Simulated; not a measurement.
SnAs:

```
Sn As
1.0
     0.00000    2.84050    2.84050
     2.84050    0.00000    2.84050
     2.84050    2.84050    0.00000
Sn As
1 1
Cartesian
  0.0000 0.0000 0.0000
  2.8405 2.8405 2.8405
```

Program: an electronic-structure code. Alike in all runs: task band structure; cell as given; cutoff (eV) 228; smearing fermi-dirac 0.05 eV; basis error allowed 0.001 eV/atom.

**Question.** Order these runs on this cell by their pressure, lowest first.
A. level BLYP; potentials or basis all-electron LAPW, scalar-relativistic; spin off; k mesh 8 × 8 × 8
B. level PBEsol; potentials or basis all-electron LAPW, inner shells corrected to Dirac's equation; spin off; k mesh 8 × 8 × 8
C. level LDA; potentials or basis all-electron LAPW, relativistic spinors; spin SOC, no magnetisation; k mesh 6 × 6 × 6

**Answer.** C (-0.6 GPa), B (1.4 GPa), A (10.2 GPa).

Caveats: the k mesh is thin for a metal, which can move the energy by tens of meV per atom (some runs).

Not every run made on this cell is shown here.

Cost: 3 timed runs behind this (inputs of 2 atoms) needed 11 to 72 s of wall time each, on one thread of various AMD EPYC and Arm Neoverse processors. The hosts were shared, and the program was a development build.
